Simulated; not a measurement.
# BaAl2Si2, one structure, two calculations

Cell: a measured structure from the Crystallography Open Database (COD) whose atoms were relaxed with PBE, the cell held.

Space group Pnma (No. 62); a = 10.0807, b = 4.2274, c = 10.8742 Å.

| site | Wyckoff | site symmetry | x | y | z |
| --- | --- | --- | --- | --- | --- |
| Ba | 4c | .m. | 0.7478 | 0.2500 | 0.6751 |
| Al5 | 4c | .m. | 0.5417 | 0.2500 | 0.3816 |
| Al9 | 4c | .m. | 0.9000 | 0.7500 | 0.4530 |
| Si13 | 4c | .m. | 0.6465 | 0.7500 | 0.4593 |
| Si17 | 4c | .m. | 0.0245 | 0.7500 | 0.6568 |

One atom of each set is listed.

First run. Level of theory: DFT, PBE, plane waves and PAW, scalar-relativistic, 420 eV cutoff, Γ-centred 4×8×3 k-points, Fermi–Dirac smearing 0.05 eV.

```
site  V_zz (10²¹ V/m²)     η
  Ba             -2.88  0.90
 Al5             -0.90  0.75
 Al9             -0.56  0.24
Si13              0.88  0.37
Si17             -0.27  0.33
```

Second run. The same atoms and settings, except that the functional is r2SCAN and the cutoff is 500 eV.

**Question.** Given the first result, estimate the second.

**Answer.** 

```csv
site,V_zz,η,change of V_zz
Ba,-3.21,0.79,-0.33
Al5,-0.93,0.76,-0.03
Al9,-0.57,0.29,-0.01
Si13,0.91,0.39,+0.03
Si17,-0.44,0.33,-0.17
```

The largest change of V_zz is on Ba, from -2.88 to -3.21. In per cent, |V_zz| changes by +12 on Ba (all sites that start above 2). On Si17 V_xx and V_yy change places (or their axes turn by over 50°), so the two values of η hide a larger change.

With no gap above 0.1 eV, as in a metal, the gradients can converge slowly in k. Without spin–orbit coupling (the program notes it for Ba) the gradients can shift by some per cent, and by up to a factor of two, as the program warns. Semilocal functionals make gaps too small and can close them, so the real compound need not be a metal.
For the second run: With these PAW files V_zz is typically within 2 to 3 % of all-electron values, but misses above 10 % occur on Al.

Cost: of two timed runs behind this (inputs of 20 atoms), the shorter took 2.1 min of wall time and the longer 2.9 min, on one thread of Intel Xeon Platinum 8488C (Sapphire Rapids). Launch command: `dft run input.yaml --threads 1 --pin off --max-ram 2560MiB --backend cpu --events-out ev --progress --plain --runs-dir out`. The hosts were shared with other jobs. The program was a development build.
